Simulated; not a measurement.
## ScS (Fm-3m): the size of the finite step

```
CELL_PARAMETERS angstrom
0.00000 2.57379 2.57379
2.57379 0.00000 2.57379
2.57379 2.57379 0.00000
ATOMIC_POSITIONS crystal
Sc 0.50000 0.50000 0.50000
S 0.00000 0.00000 0.00000
```

Computed, not measured; unless marked otherwise by PBEsol, PAW on the program's default frozen-core files (fitted under PBE), scalar-relativistic. k mesh 16×16×16, strains of ±0.003, Fermi-Dirac smearing of 0.080 eV, cutoff 420 eV. The cell was relaxed by PAW under this functional.

Question: Elastic constants come from stresses at strains of ±0.003 (two-point stencil): C11 = 268.1, C12 = 30.8, C44 = 36.3 GPa. What does an amplitude of 0.0002 give?

Answer: C11 = 268.0, C12 = 30.8, C44 = 36.2 GPa. Nothing moves by 1 %. Steps under 0.001 aren't safe in general, since the basis can change from cell to cell and the noise grows as 1/δ.

Keep in mind: frozen-core PAW files fitted under PBE, their cores solved anew for the functional of the run; responses of metals move with mesh and smearing; the softest shear constant rests on one k mesh, and a soft shear can herald a distortion on cooling.

Cost: of two timed runs behind this (PBEsol elastic-constant; inputs of 2 atoms), the shorter needed 29 s of wall time and the longer 31 s, on one thread of Intel Xeon 6975P-C (Granite Rapids). The hosts were shared with other jobs. The program was a development build.
